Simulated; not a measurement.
# CuPd under changes of volume

One of the cells (13.408 Å³/atom); the others are scaled copies at fixed shape and fractional positions:

```
Pd Cu
1.0
     1.35458    0.78207    4.21895
    -1.35458    0.78207    4.21895
     0.00000   -1.56413    4.21895
Pd Cu
1 1
Direct
  0.50000 0.50000 0.50000
  0.00000 0.00000 0.00000
```

The cell comes from a database or a generator and needn't be the stable form of this composition.

```yaml
Program: an electronic-structure code
Functional: PBEsol
Potentials_or_basis: all-electron LAPW, scalar-relativistic
Cutoff: 286 eV (chosen from the basis error)
Basis_error_allowed: 0.001 eV/atom
k_mesh: 11 × 11 × 11
Occupations: fermi-dirac, width 0.05 eV
Spin: no spin polarisation
```

| volume (Å³/atom) | energy over the lowest point (meV/atom) | pressure (GPa) |
| --- | --- | --- |
| 12.604 | 11.83 | 8.0 |
| 12.872 | ? | ? |
| 13.140 | 0.00 | -0.5 |
| 13.408 | 3.93 | -4.0 |
| 13.676 | 13.39 | -7.1 |
| 13.945 | 27.70 | -9.8 |
| 14.213 | 46.27 | -12.2 |

Problem. What does the run at 12.872 Å³/atom give?

Solution. Energy over the lowest point 2.35 meV/atom; pressure 3.5 GPa.

Worked out: A Birch-Murnaghan fit of order 3 (a polynomial in V^(-2/3)) to the other rows has its minimum at 13.10 Å³/atom with B0 = V·E''(V) = 187 GPa and B' = 5.3 at fixed shape and positions, which overstates the stiffness. It gives 2.35 meV/atom at 12.872 Å³/atom, against the run's 2.35, and -dE/dV = 3.4 GPa, against 3.5.

Energies are extrapolated to zero smearing.

Cost: 7 timed runs behind this (PBEsol single point; inputs of 2 atoms) took 49 to 63 s of wall time each (median 59 s), on one thread of Intel Xeon at 2.7 GHz. Launch command: `dft run input.yaml --threads 1 --pin off --max-ram 3072MiB --backend cpu --events-out ev --progress --plain --runs-dir out`. The hosts were shared, and the program was a development build.
